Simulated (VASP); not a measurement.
**NaFeAs: relaxation of cell and atoms with PBEsol**

NaFeAs:

```
CELL_PARAMETERS angstrom
3.87065 0.00000 0.00000
0.00000 3.87065 0.00000
0.00000 0.00000 6.83950
ATOMIC_POSITIONS crystal
Na 0.00000 0.50000 0.34823
Na 0.50000 0.00000 0.65177
Fe 0.00000 0.00000 0.00000
Fe 0.50000 0.50000 0.00000
As 0.50000 0.00000 0.18522
As 0.00000 0.50000 0.81478
```

The cell is a database's computed one.

* Program: VASP 6.6.1
* Task: relaxation of cell and atoms
* Functional: PBEsol
* Potentials or basis: VASP PAW PBE potentials, release 64 (Na_pv, Fe, As)
* Cutoff: 600 eV
* k mesh: 10 × 10 × 6
* Occupations: methfessel-paxton, width 0.1 eV
* Spin: collinear spin, ferromagnetic start
* Starting moments: [0.0, 0.0, 4.0, 4.0, 0.0, 0.0] μB
* Further INCAR settings: ALGO = Normal; EDIFF = 1e-07; AMIX = 0.2; BMIX = 0.0001; IBRION = 2; EDIFFG = -0.005; NSW = 90; ISIF = 3

```json
{"Relaxed volume": "17.09 Å³/atom", "Relaxed cell": "a = 3.867 Å, b = 3.867 Å, c = 6.855 Å, α = 90.00°, β = 90.00°, γ = 90.00°", "Space group after relaxing (to 0.05 Å)": "P4/nmm (No. 129)", "Energy gained by relaxing": "0.0 meV/atom", "Ionic steps": "11", "Pressure after relaxing": "0.0 GPa", "Largest force after relaxing": "0.005 eV/Å", "Band gap on the k mesh": "none (metal or under the smearing width)", "Net moment": "0.13 μB per cell", "Site moments": "Na -0.00; Fe +0.07; As -0.00 μB", "Valence electrons inside the program's atomic spheres": "Na 6.07; Fe 7.45; As 2.90"}
```

Forces in eV/Å, atoms in the order of the input:
```
Na   0.000  0.000 -0.003
Na   0.000  0.000  0.003
Fe   0.000  0.000  0.000
Fe   0.000  0.000  0.000
As   0.000  0.000 -0.005
As   0.000  0.000  0.005
```

Step by step:
```csv
step,energy change (eV),largest force (eV/Å),pressure (GPa),volume (Å³)
1,0.0000,0.0097,-0.01,102.47
2,-0.0001,0.0081,0.02,102.45
3,-0.0001,0.0060,0.04,102.43
4,-0.0001,0.0032,0.09,102.39
5,-0.0001,0.0043,0.05,102.42
6,-0.0001,0.0142,-0.04,102.53
7,-0.0001,0.0089,0.00,102.48
8,-0.0001,0.0095,-0.01,102.49
9,-0.0001,0.0091,0.00,102.49
10,-0.0001,0.0061,-0.01,102.51
11,-0.0001,0.0048,-0.02,102.53
```

Final structure:
```
Na Fe As
1.0
     3.86735    0.00000    0.00000
     0.00000    3.86735    0.00000
     0.00000    0.00000    6.85499
Na Fe As
2 2 2
Cartesian
  0.0000 1.9337 2.3845
  1.9337 0.0000 4.4705
  0.0000 0.0000 0.0000
  1.9337 1.9337 0.0000
  1.9337 0.0000 1.2697
  0.0000 1.9337 5.5853
```

Levels at points of the mesh, in eV from the Fermi level:
Spin up:
| k point | band 16 | band 17 | band 18 | band 19 | band 20 | band 21 | band 22 | band 23 | band 24 | band 25 |
| --- | --- | --- | --- | --- | --- | --- | --- | --- | --- | --- |
| (0.00, 0.00, 0.00) | -0.73 | -0.65 | 0.00 | 0.20 | 0.20 | 0.74 | 1.74 | 1.82 | 3.10 | 3.10 |
| (0.50, 0.00, 0.00) | -1.21 | -1.04 | -1.04 | -0.59 | -0.59 | 0.61 | 0.61 | 2.18 | 2.18 | 4.42 |
| (0.50, 0.50, 0.00) | -1.82 | -1.60 | -1.60 | -0.48 | -0.48 | -0.22 | -0.22 | 0.96 | 0.96 | 3.07 |
| (0.00, 0.00, 0.50) | -0.62 | -0.39 | -0.03 | 0.00 | 0.22 | 0.22 | 0.74 | 2.83 | 2.83 | 4.07 |
| (0.50, 0.00, 0.50) | -1.21 | -0.99 | -0.99 | -0.77 | -0.77 | 1.53 | 1.53 | 2.20 | 2.20 | 2.56 |
| (0.50, 0.50, 0.50) | -1.65 | -1.51 | -1.51 | -0.62 | -0.62 | -0.22 | -0.22 | 1.09 | 1.09 | 4.02 |
Spin down:
```csv
k point,band 16,band 17,band 18,band 19,band 20,band 21,band 22,band 23,band 24,band 25
"(0.00, 0.00, 0.00)",-0.69,-0.61,0.12,0.25,0.25,0.79,1.76,1.82,3.13,3.13
"(0.50, 0.00, 0.00)",-1.17,-0.95,-0.95,-0.54,-0.54,0.65,0.65,2.21,2.21,4.42
"(0.50, 0.50, 0.00)",-1.78,-1.56,-1.56,-0.38,-0.38,-0.16,-0.16,1.00,1.00,3.08
"(0.00, 0.00, 0.50)",-0.58,-0.37,0.00,0.12,0.27,0.27,0.79,2.86,2.86,4.07
"(0.50, 0.00, 0.50)",-1.17,-0.92,-0.92,-0.72,-0.72,1.57,1.57,2.23,2.23,2.57
"(0.50, 0.50, 0.50)",-1.61,-1.47,-1.47,-0.52,-0.52,-0.16,-0.16,1.13,1.13,4.01
```

It took 17 min on 2 MPI ranks on Intel(R) Xeon(R) Platinum 8488C (Sapphire Rapids) (shared host), peak memory 0.59 GiB a rank.

Caveat: the PAW data sets were made with another functional, which shifts forces and pressure a little; the moment fell far below its start of 4 μB, so a state of higher moment may lie lower in energy.
